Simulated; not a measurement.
# Calculated field gradients at the nuclei for Ti3Zn2O8

The cell is a Materials Project structure (computed, not necessarily an observed phase), atoms as given.

```xyz
26
Lattice="5.9669 0.0000 0.0000 -2.9834 5.1675 0.0000 0.0000 0.0000 9.5532" Properties=species:S:1:pos:R:3 pbc="T T T"
Ti    4.5108    0.8407    7.1023
Ti    0.0000    1.6814    2.3258
Ti    1.4561    0.8407    7.1023
Ti    1.5273    4.3268    2.3258
Ti   -1.5273    4.3268    2.3258
Ti    2.9834    3.4861    7.1023
Zn    0.0000    3.4450    5.0513
Zn    2.9834    1.7225    0.2747
Zn    0.0000    3.4450    8.7670
Zn    2.9834    1.7225    3.9904
O     0.0000    1.6841    6.1688
O     4.5084    0.8420    1.3922
O     1.4585    0.8420    1.3922
O     1.5250    4.3254    6.1688
O    -1.5250    4.3254    6.1688
O     2.9834    3.4834    1.3922
O     0.0000    4.9807    3.4926
O     1.6534    2.4904    8.2691
O     4.3134    2.4904    8.2691
O    -1.3300    2.6771    3.4926
O     0.0000    0.0000    8.1187
O     0.0000    0.0000    3.3421
O     2.9834    1.7225    6.0458
O     1.3300    2.6771    3.4926
O     2.9834    0.1867    8.2691
O     0.0000    3.4450    1.2693
```

Sites (sets of like atoms) are named by element and the number of their first atom in this list.

The numbers come from a DFT calculation (PBE, plane waves and PAW, scalar-relativistic, 420 eV cutoff, Γ-centred 5×5×3 k-points, Fermi–Dirac smearing 0.02 eV).

Conventions: |V_zz| ≥ |V_yy| ≥ |V_xx|, η = (V_xx − V_yy)/V_zz, C_Q = eQV_zz/h. Directions are in the Cartesian axes of the cell vectors above, for the atom listed; none is given where the gradient is under 0.02 or η is above 0.95.

(1) Which values are expected at the nuclei?

Answers

(1) 

| site | first atom | first shell | V_zz (10²¹ V/m²) | η | direction of V_zz (x, y, z) |
| --- | --- | --- | --- | --- | --- |
| Ti | 1 | 6 O at 1.92–2.06 Å | 4.00 | 0.26 | 0.44 -0.25 0.86 |
| Zn7 | 7 | 6 O at 2.09–2.19 Å | -1.47 | 0.00 | 0.00 0.00 1.00 |
| Zn9 | 9 | 4 O at 1.97–2.06 Å; also 3 O at 3.14 Å | 3.85 | 0.00 | 0.00 0.00 1.00 |
| O11 | 11 | 2 Ti at 1.92 Å, 1 Zn at 2.09 Å; also 1 Zn at 3.14 Å | 2.99 | 0.64 | 0.00 -0.68 0.73 |
| O17 | 17 | 2 Zn at 1.97–2.19 Å, 2 Ti at 2.03 Å | 3.16 | 0.14 | 0.00 0.84 0.55 |
| O21 | 21 | 3 Ti at 1.96 Å | -0.20 | 0.00 | 0.00 0.00 1.00 |
| O23 | 23 | 1 Zn at 2.06 Å, 3 Ti at 2.06 Å | 2.26 | 0.00 | 0.00 0.00 1.00 |

An axis of threefold or higher order runs through Zn7, Zn9, O21 and O23, so V_zz lies along it and η is zero.

Time and hardware: the run behind this (26 atoms in its input) took 73 s of wall time on one thread of Arm Neoverse V1. Launch command: `dft run input.yaml --threads 1 --pin off --max-ram 2560MiB --backend cpu --events-out ev --progress --plain --runs-dir out`. The host was shared, so the time is rough. The program was a development build.
